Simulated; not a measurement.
# Cost of a DFT run on LiGaH8N4

```yaml
crystal:
  lattice:
    - [6.191170407, 0.0, 0.0]
    - [0.0, 7.984826, 0.0]
    - [-1.6091784227, 0.0, 6.4013664066]
  atoms:
    - { symbol: Li, position: [0.353034, 0.043067, 0.596882] }
    - { symbol: Li, position: [0.646966, 0.543067, 0.403118] }
    - { symbol: Ga, position: [0.846779, 0.826282, 0.635247] }
    - { symbol: Ga, position: [0.153221, 0.326282, 0.364753] }
    - { symbol: H, position: [0.223187, 0.860725, 0.867309] }
    - { symbol: H, position: [0.776813, 0.360725, 0.132691] }
    - { symbol: H, position: [0.233946, 0.734967, 0.678152] }
    - { symbol: H, position: [0.766054, 0.234967, 0.321848] }
    - { symbol: H, position: [0.620481, 0.866709, 0.268642] }
    - { symbol: H, position: [0.379519, 0.366709, 0.731358] }
    - { symbol: H, position: [0.872995, 0.80764, 0.261258] }
    - { symbol: H, position: [0.127005, 0.30764, 0.738742] }
    - { symbol: H, position: [0.705848, 0.995996, 0.887946] }
    - { symbol: H, position: [0.294152, 0.495996, 0.112054] }
    - { symbol: H, position: [0.782239, 0.12182, 0.726044] }
    - { symbol: H, position: [0.217761, 0.62182, 0.273956] }
    - { symbol: H, position: [0.618463, 0.644499, 0.810522] }
    - { symbol: H, position: [0.381537, 0.144499, 0.189478] }
    - { symbol: H, position: [0.859775, 0.557961, 0.840678] }
    - { symbol: H, position: [0.140225, 0.057961, 0.159322] }
    - { symbol: "N", position: [0.16872, 0.847362, 0.708609] }
    - { symbol: "N", position: [0.83128, 0.347362, 0.291391] }
    - { symbol: "N", position: [0.749013, 0.789868, 0.337391] }
    - { symbol: "N", position: [0.250987, 0.289868, 0.662609] }
    - { symbol: "N", position: [0.698736, 0.011664, 0.732516] }
    - { symbol: "N", position: [0.301264, 0.511664, 0.267484] }
    - { symbol: "N", position: [0.738115, 0.617739, 0.731671] }
    - { symbol: "N", position: [0.261885, 0.117739, 0.268329] }
kpoints:
  mp_grid: { grid: [5, 4, 5] }
scf:
  occupations: { method: fermi_dirac, width: 0.02 }
hamiltonian:
  xc: r2scan
  pseudopotentials: { kind: paw }
output:
  forces: true
  stress: true
  populations: true
  efg:
    quadrupole_moments_barn: { Li: -0.0401, Ga: 0.107, H: 0.00285783, "N": 0.02044 }
    contact_densities: true
  write_density: true
  write_potential: true
  elf: true
  volumetric_format: npy
```

```sh
dft run input.yaml --threads 1 --pin off --max-ram 2560MiB --backend cpu --events-out ev --progress --plain --runs-dir out
```

It runs on 1 thread of Intel Xeon Platinum 8375C CPU @ 2.90GHz (Ice Lake) (x86_64; 48 cores open to the job, memory cap 2.5 GiB, no GPU), a shared host with a load of 0.5 a core.

Task: How much time and memory should be set aside?

Result: About 3.1 min of wall time (3.1 min of CPU time) and 1.6 GiB. The run holds 88 valence electrons in 72 bands, about 8031 plane waves a k-point and 39 irreducible k-points, and took 8 SCF iterations. Times on a shared host vary by tens of per cent.
